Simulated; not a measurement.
## KNiF3 under changes of volume

One of the cells (12.800 Å³/atom); the others are scaled copies at fixed shape and fractional positions:

```
CELL_PARAMETERS angstrom
4.00000 0.00000 0.00000
0.00000 4.00000 0.00000
0.00000 0.00000 4.00000
ATOMIC_POSITIONS crystal
Ni 0.50000 0.50000 0.50000
K 0.00000 0.00000 0.00000
F 0.50000 0.00000 0.50000
F 0.00000 0.50000 0.50000
F 0.50000 0.50000 0.00000
```

* Program: an electronic-structure code
* Functional: PBE
* Potentials or basis: built-in PAW
* Cutoff: 420 eV (not typed: the program's choice for these potentials)
* k mesh: 7 × 7 × 7
* Occupations: fermi-dirac, width 0.05 eV
* Spin: collinear spin, ferromagnetic start
* Starting moments: [1.0, 0.0, 0.0, 0.0, 0.0] μB

| volume (Å³/atom) | energy over the lowest point (meV/atom) | pressure (GPa) | gap on the mesh (eV) |
| --- | --- | --- | --- |
| 12.032 | 51.57 | 11.9 | 0.67 |
| 12.288 | 34.57 | 9.4 | 0.72 |
| 12.544 | ? | ? | ? |
| 12.800 | 11.69 | 5.1 | 0.81 |
| 13.056 | 5.13 | 3.2 | 0.85 |
| 13.312 | 1.33 | 1.6 | 0.87 |
| 13.568 | 0.00 | 0.1 | 0.87 |

Q: What does the run at 12.544 Å³/atom give?

A: Energy over the lowest point 21.45 meV/atom; pressure 7.1 GPa; gap on the mesh 0.76 eV.

Worked out: A Birch-Murnaghan fit of order 3 (a polynomial in V^(-2/3)) to the other rows has its minimum at 13.59 Å³/atom, just outside them, with B0 = V·E''(V) = 74 GPa and B' = 4.7. It gives 21.40 meV/atom at 12.544 Å³/atom, against the run's 21.45, and -dE/dV = 7.1 GPa, against 7.1. A parabola through the other rows of the gap, of slope 2.17 eV per unit of ln V there, gives 0.78 eV, against the run's 0.76.

Energies are extrapolated to zero smearing.

Caveats: odd divisions of the mesh miss points on the zone boundary, where band edges often lie, so the gap on the mesh can be too wide; a cell with one magnetic atom can't hold antiferromagnetic order, which such compounds often take.

A mesh can miss the band edges.

Run times: 7 timed runs behind this (PBE single point; inputs of 5 atoms) took 7.3 to 28 s of wall time each (median 10 s), on 2 threads of Intel Xeon at 2.7 GHz. Launch command: `dft run input.yaml --threads 2 --pin off --max-ram 5120MiB --backend cpu --events-out ev --progress --plain --runs-dir out`. The hosts were shared, so the times are rough. The program was a development build.
